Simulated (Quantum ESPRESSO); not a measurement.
GaP:

```
CELL_PARAMETERS angstrom
3.84172 0.00000 0.00000
-1.92086 3.32703 0.00000
0.00000 0.00000 6.33293
ATOMIC_POSITIONS crystal
Ga 0.33333 0.66667 0.00005
Ga 0.66667 0.33333 0.50005
P 0.33333 0.66667 0.37395
P 0.66667 0.33333 0.87395
```

Measurements of this composition are mostly on another form, of space group No. 216.

| Property | Result |
| --- | --- |
| Program | Quantum ESPRESSO 7.5 |
| Task | relaxation of cell and atoms |
| Functional | AM05 |
| Dispersion | D4 |
| Potentials or basis | PseudoDojo 0.4.1 SR PBE standard |
| Cutoff | 1088 eV |
| Density cutoff | 4354 eV |
| k mesh | 8 × 8 × 4 |
| Occupations | fermi-dirac, width 0.05 eV |
| Spin | no spin polarisation |

At the start: pressure -1.9 GPa; volume 20.24 Å³/atom.

Task: How do energy, volume and symmetry change on relaxing?

Result: Over 3 steps the energy falls by 2.5 meV/atom and the volume is 19.78 Å³/atom (-2.3 %); space group P6_3mc (No. 186, to 0.05 Å).

The path:
```tsv
step	energy change (eV)	largest force (eV/Å)	pressure (GPa)	volume (Å³)
1	0.0000	0.0069	-1.86	80.94
2	-0.0022	0.0045	-1.66	80.74
3	-0.0100	0.0106	0.05	79.10
```

Final structure:
```
Ga P
1.0
     3.81297    0.00000    0.00000
    -1.90648    3.30213    0.00000
     0.00000    0.00000    6.28245
Ga P
2 2
Direct
  0.33333 0.66667 0.99995
  0.66667 0.33333 0.49995
  0.33333 0.66667 0.37405
  0.66667 0.33333 0.87405
```

Caveat: the potentials were made for another functional, which shifts forces and pressure.

Timing: the AM05+D4 cell relaxation behind this (4 atoms in its input) needed 8.5 min (wall time) on one thread of Arm Neoverse N1. The host was shared with other jobs, which can slow a run.
